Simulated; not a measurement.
Input, command and steps of a relaxation.

```yaml
crystal:
  lattice:
    - [3.9308683902, 0.0, 0.0]
    - [0.0, 2.9742853679, 3.0068409537]
    - [0.0, -2.9742853679, 3.0068409537]
  atoms:
    - { symbol: Rb, position: [0.0, 0.0019141257, 0.0019141257] }
    - { symbol: Nb, position: [0.5, 0.52551127, 0.52551127] }
    - { symbol: O, position: [0.0, 0.4697086523, 0.4697086523] }
    - { symbol: O, position: [0.5, 0.486560783, 0.9551051691] }
    - { symbol: O, position: [0.5, 0.9551051691, 0.486560783] }
basis:
  ecutwfc: 420
kpoints:
  mp_grid: { grid: [6, 6, 6] }
hamiltonian:
  xc: pbe
scf:
  occupations: { method: gaussian, width: 0.02 }
output:
  forces: true
  stress: true
  eigenvalues: true
relax:
  adjacent_minimum: "off"
  f_tol: 0.01
  max_steps: 30
  cell: { stress_tol: 0.1, fix: [volume] }
```

```bash
dft run input.yaml --threads 1 --pin off --max-ram 2560MiB --backend cpu --events-out ev --progress --plain --runs-dir out
```

These are results of DFT PBE, scalar-relativistic, plane waves, PAW, not measurements.

The volume is held at 0.97 times that of the relaxed cell.

Of 9 frames 8 are shown, positions in Å and forces in eV/Å; the SCF threshold varies from step to step. Steps run on the plane waves of an earlier cell, with a Pulay correction in the pressure. The basis is chosen afresh for the last frame, the zero of the energies, and at times for earlier ones too; energy and pressure step there, also at an unchanged geometry.

```xyz
5
Lattice="3.9309 0.0000 0.0000 0.0000 2.9743 3.0068 0.0000 -2.9743 3.0068" Properties=species:S:1:pos:R:3:forces:R:3 pbc="T T T" step=1 free_energy_over_end_meV_per_atom=4.46 pressure_GPa=4.87
Rb    0.0000    0.0000    0.0115    0.0000    0.0000   -0.0154
Nb    1.9654    0.0000    3.1603    0.0000    0.0000   -0.6177
O     0.0000    0.0000    2.8247    0.0000    0.0000   -0.1231
O     1.9654   -1.3936    4.3349    0.0000   -0.4566    0.3781
O     1.9654    1.3936    4.3349    0.0000    0.4566    0.3781
5
Lattice="3.9476 0.0000 0.0000 0.0000 2.9660 3.0024 0.0000 -2.9660 3.0024" Properties=species:S:1:pos:R:3:forces:R:3 pbc="T T T" step=2 free_energy_over_end_meV_per_atom=1.84 pressure_GPa=3.22
Rb    0.0000    0.0000   -0.0052    0.0000    0.0000    0.0659
Nb    1.9738    0.0000    3.1595    0.0000    0.0000   -0.4776
O     0.0000    0.0000    2.8128    0.0000    0.0000    0.0741
O     1.9738   -1.4063    4.3387    0.0000   -0.1342    0.1687
O     1.9738    1.4063    4.3387    0.0000    0.1342    0.1687
5
Lattice="3.9623 0.0000 0.0000 0.0000 2.9620 2.9954 0.0000 -2.9620 2.9954" Properties=species:S:1:pos:R:3:forces:R:3 pbc="T T T" step=3 free_energy_over_end_meV_per_atom=0.95 pressure_GPa=2.23
Rb    0.0000    0.0000    0.0185    0.0000    0.0000   -0.1072
Nb    1.9812    0.0000    3.1350    0.0000    0.0000   -0.1328
O     0.0000    0.0000    2.7993    0.0000    0.0000    0.1553
O     1.9812   -1.4074    4.3288    0.0000    0.0032    0.0424
O     1.9812    1.4074    4.3288    0.0000   -0.0032    0.0424
5
Lattice="3.9682 0.0000 0.0000 0.0000 2.9641 2.9888 0.0000 -2.9641 2.9888" Properties=species:S:1:pos:R:3:forces:R:3 pbc="T T T" step=4 free_energy_over_end_meV_per_atom=0.41 pressure_GPa=1.98
Rb    0.0000    0.0000    0.0054    0.0000    0.0000   -0.0393
Nb    1.9841    0.0000    3.1259    0.0000    0.0000   -0.0963
O     0.0000    0.0000    2.8031    0.0000    0.0000    0.1054
O     1.9841   -1.4090    4.3218    0.0000    0.0099    0.0151
O     1.9841    1.4090    4.3218    0.0000   -0.0099    0.0151
5
Lattice="3.9805 0.0000 0.0000 0.0000 2.9589 2.9847 0.0000 -2.9589 2.9847" Properties=species:S:1:pos:R:3:forces:R:3 pbc="T T T" step=5 free_energy_over_end_meV_per_atom=0.07 pressure_GPa=1.64
Rb    0.0000    0.0000   -0.0065    0.0000    0.0000    0.0109
Nb    1.9903    0.0000    3.1145    0.0000    0.0000   -0.0060
O     0.0000    0.0000    2.8167    0.0000    0.0000    0.0158
O     1.9903   -1.4083    4.3169    0.0000   -0.0024   -0.0104
O     1.9903    1.4083    4.3169    0.0000    0.0024   -0.0104
5
Lattice="3.9833 0.0000 0.0000 0.0000 2.9586 2.9830 0.0000 -2.9586 2.9830" Properties=species:S:1:pos:R:3:forces:R:3 pbc="T T T" step=6 free_energy_over_end_meV_per_atom=0.06 pressure_GPa=1.59
Rb    0.0000    0.0000   -0.0057    0.0000    0.0000    0.0025
Nb    1.9917    0.0000    3.1113    0.0000    0.0000    0.0017
O     0.0000    0.0000    2.8184    0.0000    0.0000    0.0014
O     1.9917   -1.4094    4.3130    0.0000    0.0014   -0.0028
O     1.9917    1.4094    4.3130    0.0000   -0.0014   -0.0028
5
Lattice="3.9833 0.0000 0.0000 0.0000 2.9586 2.9830 0.0000 -2.9586 2.9830" Properties=species:S:1:pos:R:3:forces:R:3 pbc="T T T" step=7 free_energy_over_end_meV_per_atom=0.00 pressure_GPa=1.60
Rb    0.0000    0.0000   -0.0057    0.0000    0.0000    0.0026
Nb    1.9917    0.0000    3.1113    0.0000    0.0000    0.0013
O     0.0000    0.0000    2.8184    0.0000    0.0000    0.0017
O     1.9917   -1.4094    4.3130    0.0000    0.0013   -0.0028
O     1.9917    1.4094    4.3130    0.0000   -0.0013   -0.0028
5
Lattice="3.9864 0.0000 0.0000 0.0000 2.9571 2.9822 0.0000 -2.9571 2.9822" Properties=species:S:1:pos:R:3:forces:R:3 pbc="T T T" step=9 free_energy_over_end_meV_per_atom=0.00 pressure_GPa=1.55
Rb    0.0000    0.0000   -0.0058    0.0000    0.0000    0.0005
Nb    1.9932    0.0000    3.1096    0.0000    0.0000   -0.0022
O     0.0000    0.0000    2.8191    0.0000    0.0000    0.0006
O     1.9932   -1.4094    4.3114    0.0000   -0.0013    0.0006
O     1.9932    1.4094    4.3114    0.0000    0.0013    0.0006
```

Time: 85 s on 1 thread of Intel(R) Xeon(R) Platinum 8488C (Sapphire Rapids), with other jobs on the host, peak memory 0.47 GiB.